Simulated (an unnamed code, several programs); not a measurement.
GaPO4 (I-4) from a database of computed structures, relaxed with r2SCAN in the unnamed code (plane waves, PAW): it is tetragonal, I-4 (No. 82); conventional cell a = 4.907 Å, c = 7.413 Å, 14.87 Å³ an atom. Ga is surrounded by 4 O at 1.82 Å; P is surrounded by 4 O at 1.53 Å; O is surrounded by 1 P at 1.53 Å and 1 Ga at 1.82 Å. The cell was then scaled with its shape and fractional coordinates held, which makes it stiffer than a relaxed compression. No spin polarisation and no zero-point or thermal motion.

| V (Å³/atom) | E (meV/atom) |
| --- | --- |
| 13.981 | 28.97 |
| 14.427 | 6.83 |
| 14.873 | 0.00 |
| 15.765 | 23.57 |

**Question.** Pass a cubic E = c₀ + c₁u + c₂u² + c₃u³, with u = V − 14.761 Å³, through these points.

**Answer.** c₀ = 0.39, c₁ = -7.325, c₂ = 34.389, c₃ = -4.0860 (meV and Å³).

**Question.** Where is the minimum, and what bulk modulus follows?

**Answer.** dE/du = 0 at u = +0.109, so V₀ = 14.87 Å³. B = V₀ d²E/dV² = 14.87 × (2c₂ + 6c₃u) = 14.87 × 66.116 = 983 meV/Å³, and 1 meV/Å³ is 0.16022 GPa: 158 GPa. A third-order Birch-Murnaghan fit to all five points gives 14.87 Å³ and 156 GPa.

**Question.** Predict the energy and the pressure at the withheld volume, 15.319 Å³.

**Answer.** With u = +0.558: E ≈ 6.30 meV and P = −dE/dV ≈ -4.36 GPa. The run gives 6.23 meV and, from its stress, -4.34 GPa.

Time and hardware: 5 of the runs behind this (r2SCAN single point; inputs of 6 atoms) took 12 to 13 s of wall time each (median 12 s), on 2 threads of Arm Neoverse V1. Launch command: `dft run input.yaml --threads 2 --pin off --max-ram 3686MiB --backend cpu --events-out ev --progress --plain --runs-dir out`. The hosts were shared, so the times are rough. The unnamed code was a development build.
